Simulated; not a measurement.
Runs of the program on TiP. The structure is hexagonal, space group P6_3/mmc (No. 194). Conventional cell: a = 4.234 Å, b = 4.234 Å, c = 4.871 Å, α = 90.00°, β = 90.00°, γ = 120.00°. Ti (site symmetry -6m2) is surrounded by 5 P at 2.44 Å. Around P (site symmetry -6m2) lie 5 Ti at 2.44 Å. The cell comes from a database or a generator and needn't be the stable form of this composition.

```csv
task,level,cutoff (eV),points for each segment of the path,gap on the mesh (eV),pressure (GPa)
band structure,HSE06,420,4,none,(a)
band structure,r2SCAN,500,14,none,-0.9
single point,r2SCAN0,500,-,none,(b)
single point,PBE0,420,-,none,-3.3
band structure,PBEsol,420,14,none,-3.8
band structure,LDA,420,14,none,-6.5
```

Alike in all rows: potentials or basis built-in PAW; no spin polarisation; cell as given; k mesh 4 × 4 × 3; smearing fermi-dirac 0.05 eV; the mesh is coarse, so values aren't converged.

Problem. Estimate the missing entries.

Solution. (a) -2.9; (b) -3.7.

Caveats: all runs use coarse meshes; the PAW data sets come from PBE, with cores solved anew for the run's functional, which leaves a small shift of forces and pressure; the thresholds are loose for stress (some runs).

A gap of «none» marks a metal or a gap under the smearing width.

Wall-clock times with 4 atoms in the input: PBEsol band structure, 4 s; LDA band structure, 6.2 s; r2SCAN band structure, 7.8 s; PBE0 single point, 27 s; r2SCAN0 single point, 34 s; HSE06 band structure, 3.2 min. They ran on 2 threads of Arm Neoverse V1. Each time covers all that its run computed. The hosts were shared, and the program was a development build.
